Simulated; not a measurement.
**Energy landscape near a SrTl structure**

All numbers below come from an electronic-structure code, DFT PBEsol, scalar-relativistic, plane waves, PAW.

Cutoff 420 eV; k points 10×10×10 on the computed 2-atom cell (Γ-centred); Gaussian smearing, width 0.10 eV; no spin polarisation.

Reference cell:

```yaml
crystal:
  lattice:
    - [4.03200, 0.00000, 0.00000]
    - [0.00000, 4.03200, 0.00000]
    - [0.00000, 0.00000, 4.03200]
  atoms:
    - { symbol: Sr, position: [0.00000, 0.00000, 0.00000] }
    - { symbol: Tl, position: [0.50000, 0.50000, 0.50000] }
```

Each variant moves atoms of this cell by the vectors given, if any (Å), and then applies a symmetric strain (tensor components, Cartesian axes). The reference cell isn't relaxed at this level. Energies are per atom at zero smearing, counted from the lowest variant. Pressure is positive in compression.

1. strain (xx yy zz yz xz xy, %) 4.97 4.97 4.97 0.00 0.00 0.00
2. no strain; moves: Tl2 (0.000, 0.000, 0.225)
3. strain (xx yy zz yz xz xy, %) 3.93 3.04 3.04 0.55 2.00 2.00; moves: Sr1 (0.000, -0.042, 0.042); Tl2 (0.000, 0.042, -0.042)
4. strain (xx yy zz yz xz xy, %) 0.12 0.12 0.61 0.09 -0.09 -1.00; moves: Sr1 (0.096, -0.096, -0.064); Tl2 (-0.096, 0.096, 0.064)
5. strain (xx yy zz yz xz xy, %) 4.25 4.25 4.25 0.00 0.00 0.00
6. strain (xx yy zz yz xz xy, %) -0.47 -0.47 -0.47 0.00 0.00 0.00
7. strain (xx yy zz yz xz xy, %) -1.48 -1.48 -1.48 0.00 0.00 0.00
8. strain (xx yy zz yz xz xy, %) -2.88 -2.88 -2.88 0.00 0.00 0.00
9. strain (xx yy zz yz xz xy, %) 2.45 2.45 2.45 0.00 0.00 0.00

```
variant  ΔE (meV/atom) P (GPa) largest force (eV/Å) space group
      1           62.5    -3.21                  0.00        Pm-3m
      2           22.4     0.11                  0.40         P4mm
      3           42.3    -2.31                  0.16           C2
      4           40.2     0.13                  0.55           Cm
      5           47.7    -2.92                  0.00        Pm-3m
      6            0.0     0.19                  0.00        Pm-3m
      7            4.1     1.21                  0.00        Pm-3m
      8           20.7     2.88                  0.00        Pm-3m
      9           18.3    -2.00                  0.00        Pm-3m
```

Spin–orbit coupling is left out, which can shift energies with elements as heavy as these.

Run times: 9 timed runs behind this (PBEsol single point; inputs of 2 atoms) took 6 to 69 s of wall time each (median 8 s), on one thread (processor not recorded). Launch command: `dft run input.yaml --threads 1 --pin off --max-ram 1331MiB --backend cpu --events-out ev --progress --plain --runs-dir out`. The program was a development build.
